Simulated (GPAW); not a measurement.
SrFeO3:

```
CELL_PARAMETERS angstrom
3.82881 0.00000 0.00000
0.00000 3.82881 0.00000
0.00000 0.00000 3.82881
ATOMIC_POSITIONS crystal
Sr 0.00000 0.00000 0.00000
Fe 0.50000 0.50000 0.50000
O 0.50000 0.50000 0.00000
O 0.50000 0.00000 0.50000
O 0.00000 0.50000 0.50000
```

The cell is a database's computed one.

Base run:

* Program: GPAW 26.7.0
* Functional: PBEsol
* Potentials or basis: PAW data sets generated in the run's folder for this functional
* Cutoff: 800 eV
* Basis: pw
* k mesh: 6 × 6 × 6
* Occupations: fermi-dirac, width 0.05 eV
* Spin: collinear spin, ferromagnetic start
* Starting moments: [0.0, 3.0, 0.0, 0.0, 0.0] μB
* Hubbard terms: Fe d U = 3 eV

Its results: pressure 2.5 GPa; net moment 4.07 μB per cell; site moments Sr +0.01; Fe +3.60; O +0.08 μB.

Task: The run is repeated on the same cell with these changes: hubbard terms from Fe d U = 3 eV to Fe d U = 6 eV. What comes out?

Result: Pressure 6.6 GPa; net moment 4.16 μB per cell; site moments Sr +0.00; Fe +3.98; O +0.02 μB.

Caveats: a cell with one magnetic atom can't hold antiferromagnetic order, which such compounds often take.

Of two timed runs behind this (PBEsol+U band structure; inputs of 5 atoms), the shorter took 5.6 min of wall time and the longer 6.1 min, on one thread of Intel Xeon at 2.5 GHz (Skylake/Cascade Lake). The hosts were shared with other jobs, which can slow a run.
